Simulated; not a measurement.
**CrB2 under changes of volume**

One of the cells (7.817 Å³/atom); the others are scaled copies at fixed shape and fractional positions:

```
Cr B
1.0
     2.97000    0.00000    0.00000
    -1.48500    2.57210    0.00000
     0.00000    0.00000    3.07000
Cr B
1 2
Direct
  0.00000 0.00000 0.00000
  0.66667 0.33333 0.50000
  0.33333 0.66667 0.50000
```

* Program: an electronic-structure code
* Functional: PBEsol
* Potentials or basis: built-in PAW
* Cutoff: 420 eV (not typed: the program's choice for these potentials)
* k mesh: 10 × 10 × 9
* Occupations: fermi-dirac, width 0.05 eV
* Spin: collinear spin, ferromagnetic start
* Starting moments: [3.0, 0.0, 0.0] μB

| volume (Å³/atom) | energy over the lowest point (meV/atom) | pressure (GPa) | moment (μB per cell) |
| --- | --- | --- | --- |
| 7.348 | 1.72 | 4.7 | 0.84 |
| 7.505 | 0.00 | -1.3 | 0.92 |
| 7.661 | ? | ? | ? |
| 7.817 | 12.65 | -11.3 | 1.15 |
| 7.974 | 25.79 | -15.6 | 1.25 |
| 8.130 | 42.96 | -19.4 | 1.34 |
| 8.286 | 63.85 | -22.6 | 1.44 |

Task: What does the run at 7.661 Å³/atom give?

Result: Energy over the lowest point 3.90 meV/atom; pressure -6.6 GPa; moment 1.03 μB per cell.

Worked out: A Birch-Murnaghan fit of order 3 (a polynomial in V^(-2/3)) to the other rows has its minimum at 7.47 Å³/atom with B0 = V·E''(V) = 272 GPa and B' = 3.8 at fixed shape and positions, which overstates the stiffness. It gives 3.86 meV/atom at 7.661 Å³/atom, against the run's 3.90, and -dE/dV = -6.5 GPa, against -6.6. A parabola through the other rows of the moment, of slope 0.662 μB per Å³/atom there, gives 1.04 μB, against the run's 1.03.

Energies are extrapolated to zero smearing.

Caveats: a cell with one magnetic atom can't hold antiferromagnetic order, which such compounds often take; the PAW data sets come from PBE, with cores solved anew for the run's functional, which leaves a small shift of forces and pressure.

Run times: 7 timed runs behind this (PBEsol single point; inputs of 3 atoms) took 5.5 to 7.3 s of wall time each (median 6.5 s), on one thread of Intel Xeon at 2.3 GHz. Launch command: `dft run input.yaml --threads 1 --pin off --max-ram 3584MiB --backend cpu --events-out ev --progress --plain --runs-dir out`. The hosts were shared, and the program was a development build.
